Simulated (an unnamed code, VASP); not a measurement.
**TiSi: VASP beside the unnamed code**

File POSCAR:

```
TiSi
1.0
    3.6966433034      0.0000000000      0.0000000000
    0.0000000000      1.7580426498      2.0818647767
    0.0000000000     -1.7580426498      2.0818647767
Ti Si
1 1
Direct
    0.0000000000      0.0448360000      0.0448360000
    0.5000000000      0.5566640000      0.5566640000
```

Contents of INCAR.step1:

```
SYSTEM = TiSi
PREC = Accurate
ENCUT = 520
ISMEAR = 0
SIGMA = 0.1
LREAL = .False.
LASPH = .True.
NELM = 100
NBANDS = 15
GGA = PE
ALGO = Normal
EDIFF = 1E-4
LWAVE = .True.
LCHARG = .False.
```

The input INCAR.step2:

```
SYSTEM = TiSi
PREC = Accurate
ENCUT = 520
EDIFF = 1E-6
ISMEAR = 0
SIGMA = 0.1
LREAL = .False.
LASPH = .True.
NELM = 100
ALGO = Normal
ISIF = 2
LWAVE = .False.
LCHARG = .False.
METAGGA = R2SCAN
LMIXTAU = .True.
NBANDS = 15
ISTART = 1
```

The input KPOINTS:

```
Automatic mesh
0
Gamma
  12 16 16
  0 0 0
```

Input for the unnamed code:

```yaml
crystal:
  lattice:
    - [3.6966433034, 0.0, 0.0]
    - [0.0, 1.7580426498, 2.0818647767]
    - [0.0, -1.7580426498, 2.0818647767]
  atoms:
    - { symbol: Ti, position: [0.0, 0.044836, 0.044836] }
    - { symbol: Si, position: [0.5, 0.556664, 0.556664] }
basis:
  ecutwfc: 500
kpoints:
  mp_grid: { grid: [12, 16, 16] }
hamiltonian:
  xc: r2scan
scf:
  occupations: { method: gaussian, width: 0.1 }
output:
  forces: true
  stress: true
  eigenvalues: true
  write_density: true
  write_potential: true
  elf: true
  volumetric_format: npy
```

Alike in both runs: task single point; functional r2SCAN; k mesh 12 × 16 × 16; occupations gaussian, width 0.1 eV; no spin polarisation.

```csv
,VASP,unnamed code
version,VASP 6.6.1,unnamed code
potentials or method,"VASP PAW PBE potentials, release 64 (Ti_sv, Si)","scalar-relativistic, plane waves, PAW"
plane-wave cutoff (eV),520,500
valence electrons in the cell,16,16
```

|  | VASP | unnamed code | unnamed code less VASP |
| --- | --- | --- | --- |
| gap on the k mesh at the Fermi level (eV) | none | none | - |
| pressure (GPa) | 11.5 | 11.0 | -0.47 |
| largest component of the traceless stress (GPa) | 4.37 | 4.47 | +0.106 |
| rms of the force components (eV/Å) | 0.045 | 0.044 | -0.0007 |

Atom by atom the forces differ by 0.001 eV/Å (rms over components). A gap of «none» marks a metal or a gap that the smearing closes.

Caveats: the PAW data sets were made with another functional, which shifts forces and pressure a little (VASP).

Run times:

- unnamed code: 85 s of wall time on 1 thread (processor not recorded), started by `dft run input.yaml --threads 1 --pin off --max-ram 1331MiB --backend cpu --events-out ev --progress --plain --runs-dir out`.

Each time is that of a single run on a shared host, so it is rough. A run may also have computed things that aren't shown. The unnamed code was a development build.
